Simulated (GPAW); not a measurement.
Crystal: Sn.

```
Sn
1.0
    -2.94014    2.94014    1.59930
     2.94014   -2.94014    1.59930
     2.94014    2.94014   -1.59930
Sn
2
Direct
  0.00000 0.00000 0.00000
  0.75000 0.25000 0.50000
```

* Program: GPAW 26.7.0
* Task: relaxation of cell and atoms
* Functional: PBEsol
* Dispersion: D3(BJ)
* Potentials or basis: PAW data sets generated in the run's folder for this functional
* Cutoff: 600 eV
* Basis: pw
* k mesh: 7 × 7 × 7
* Occupations: fermi-dirac, width 0.05 eV
* Spin: no spin polarisation

At the start: pressure -4.2 GPa; volume 27.65 Å³/atom.

**Question.** How do energy, volume and symmetry change on relaxing?

**Answer.** Over 7 steps the energy falls by 29.8 meV/atom and the volume is 25.53 Å³/atom (-7.7 %); space group I4_1/amd (No. 141, to 0.05 Å).

Step by step:
| step | energy change (eV) | largest force (eV/Å) | pressure (GPa) | volume (Å³) |
| --- | --- | --- | --- | --- |
| 1 | 0.0000 | 0.0000 | -4.15 | 55.30 |
| 2 | -0.0201 | 0.0000 | -3.47 | 54.46 |
| 3 | -0.0588 | 0.0000 | 0.53 | 50.68 |
| 4 | -0.0594 | 0.0000 | -0.04 | 51.13 |
| 5 | -0.0594 | 0.0000 | 0.00 | 51.10 |
| 6 | -0.0595 | 0.0000 | 0.07 | 51.04 |
| 7 | -0.0596 | 0.0000 | 0.06 | 51.05 |

Final structure:
```
Sn
1.0
    -2.85468    2.85468    1.56615
     2.85468   -2.85468    1.56615
     2.85468    2.85468   -1.56615
Sn
2
Direct
  0.00000 0.00000 0.00000
  0.75000 0.25000 0.50000
```

Caveat: the real-space grid changes only in steps as the cell moves; pairwise dispersion overbinds metals, which lowers pressure and volume.

Timing: the PBEsol+D3(BJ) cell relaxation behind this (2 atoms in its input) took 3.1 min of wall time on one thread of Arm Neoverse V1. The host was shared, so the time is rough.
